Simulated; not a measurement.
# Relaxation of YSi2Os2

The start is YSi2Os2, a database structure at a slightly changed volume. Where does it settle when we relax cell and atoms, and what is it like there?

The COD entry's cell or inner coordinates are ideal or old and differ from later refinements, so a difference from it is no clean test against experiment.

Method: DFT, PBE, no spin polarisation, plane waves, PAW.

### Step 1. The structure

Symmetry: I4/mmm, No. 139, tetragonal system. The conventional cell has a = 4.191 Å, b = 4.191 Å, c = 9.820 Å, α = 90.00°, β = 90.00°, γ = 90.00°. Y (site symmetry 4/mmm) is surrounded by 10 Si at 3.21 to 3.68 Å and 8 Os at 3.23 Å. Os (site symmetry -4m2) is surrounded by 4 Si at 2.43 Å. Around Si (site symmetry 4mm) lie 4 Os at 2.43 Å and 1 Si at 2.46 Å and 4 Y at 3.21 Å.

Symmetry-reduced, conventional setting; the input below types the cell that was run:

```cif
data_structure
_symmetry_space_group_name_H-M 'I4/mmm'
_symmetry_Int_Tables_number 139
_cell_length_a 4.1906
_cell_length_b 4.1906
_cell_length_c 9.8201
_cell_angle_alpha 90.000
_cell_angle_beta 90.000
_cell_angle_gamma 90.000
_cell_volume 172.45
loop_
_atom_site_label
_atom_site_type_symbol
_atom_site_symmetry_multiplicity
_atom_site_Wyckoff_symbol
_atom_site_fract_x
_atom_site_fract_y
_atom_site_fract_z
_atom_site_occupancy
Y1 Y 2 a 0.00000 0.00000 0.00000 1
Os1 Os 4 d 0.50000 0.00000 0.75000 1
Si1 Si 4 e 0.50000 0.50000 0.87500 1
```

It starts from an earlier solution of the starting cell (checkpoint.read).

### Step 2. The relaxation

Input file input.yaml:

```yaml
crystal:
  lattice:
    - [0.0, 4.190559, 0.0]
    - [4.190559, 0.0, 0.0]
    - [2.09528, 2.09528, -4.91003]
  atoms:
    - { symbol: "Y", position: [0.0, 0.0, 0.0] }
    - { symbol: Os, position: [0.75, 0.25, 0.5] }
    - { symbol: Os, position: [0.25, 0.75, 0.5] }
    - { symbol: Si, position: [0.375, 0.375, 0.25] }
    - { symbol: Si, position: [0.625, 0.625, 0.75] }
  symmetry: { tolerance: 0.0003 }
kpoints:
  mp_grid: { grid: [7, 7, 7], shift: [0, 0, 0] }
magnetization:
  spin_polarized: false
scf:
  occupations: { method: fermi_dirac }
  lower_state_search: "off"
hamiltonian:
  pseudopotentials: { kind: paw }
  xc: pbe
basis:
  ecutwfc: 420
  fft_grid_basis: typed
relax:
  max_steps: 40
  cell: { p_target: 0.0 }
output:
  forces: true
  stress: true
  eigenvalues: true
  bader: true
  populations: true
  elf: true
  write_potential: true
  volumetric_format: npy
  dos:
    e_range: [-12, 8]
    de: 0.05
    projected: { site_lists: { Os: [Os], Si: [Si], "Y": ["Y"] } }
checkpoint:
  read: saved_state
```

Run with:

```bash
$ dft run input.yaml --threads 2 --pin off --max-ram 3584MiB --backend cpu --events-out ev --progress --plain --runs-dir out
```

Q: Predict the outcome of this session. Wanted: moves; energy gained; largest move; cell; volume; pressure at the end; character; Bader charges.

As calculated:

| quantity | value |
| --- | --- |
| moves | 3 |
| energy gained | 9.0 meV/atom |
| largest move | 0.03 Å (Si) |
| space group (0.01 Å), before / after | I4/mmm / I4/mmm |
| cell | a = 4.170 Å, b = 4.170 Å, c = 5.679 Å, α = 68.46°, β = 68.46°, γ = 90.00° |
| volume | 16.88 Å³/atom (-2.1 %) |
| pressure at the end | 0.00 GPa |
| formation energy (elements from separate runs) | -0.71 eV/atom |
| character | metal |
| density of states, mean within 0.25 eV of the Fermi level | 3.2 per eV per cell |
| Bader charges | Y +1.72, Os -1.35, Si +0.49 e |

What this shows: The volume shrank by 2.1 %, and the largest move of an atom is 0.03 Å apart from the change of the cell; the energy fell by 9.0 meV per atom. The run held to 16 symmetry operations, so a lower structure without them is not ruled out. Bands cross the Fermi level: a metal; within 0.25 eV of the Fermi level the density of states averages 3.2 per eV per cell, mostly Os d (54 %) and Y d (23 %). Against the elements' reference phases (Y hcp, Os hcp, Si diamond; separate runs with the same functional) the formation energy is -0.71 eV per atom, so it is bound against them, though other compounds may compete. By Bader's partition Y gives up most (+1.72 e) and Os takes most (-1.35 e).

The run behind this (5 atoms in its input) needed 40 s (wall time) on 2 threads (processor not recorded). The program was a development build.
